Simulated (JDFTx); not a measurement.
**TaC under changes of volume**

One of the cells (10.985 Å³/atom); the others are scaled copies at fixed shape and fractional positions:

```xyz
2
Lattice="0.0000 2.2230 2.2230 2.2230 0.0000 2.2230 2.2230 2.2230 0.0000" Properties=species:S:1:pos:R:3 pbc="T T T"
Ta    0.0000    0.0000    0.0000
C     2.2230    2.2230    2.2230
```

| Item | Value |
| --- | --- |
| Program | JDFTx 1.7.0 (patched build) |
| Functional | PBEsol |
| Potentials or basis | PseudoDojo-SR-PBEsol-0.4.1-standard |
| Cutoff | 1116 eV |
| Density cutoff | 8925 eV |
| k mesh | 10 × 10 × 10 |
| Occupations | fermi-dirac, width 0.05 eV |
| Spin | no spin polarisation |

```csv
volume (Å³/atom),energy over the lowest point (meV/atom),pressure (GPa)
10.326,39.54,22.0
10.546,?,?
10.766,2.56,5.4
10.985,0.00,-1.7
11.205,6.69,-8.1
11.425,21.70,-13.8
11.645,44.22,-19.0
```

Q: What does the run at 10.546 Å³/atom give?

A: Energy over the lowest point 15.36 meV/atom; pressure 13.3 GPa.

Worked out: A Birch-Murnaghan fit of order 3 (a polynomial in V^(-2/3)) to the other rows has its minimum at 10.93 Å³/atom with B0 = V·E''(V) = 343 GPa and B' = 4.2. It gives 15.35 meV/atom at 10.546 Å³/atom, against the run's 15.36, and -dE/dV = 13.3 GPa, against 13.3.

Energies are extrapolated to zero smearing.

Time and hardware: 7 timed runs behind this (PBEsol equation of state; inputs of 2 atoms) needed 41 to 44 s of wall time each (median 43 s), on one thread of Arm Neoverse V2. Launch command: `jdftx -c 1 -i TaC.in -o TaC.out`. The hosts were shared with other jobs.
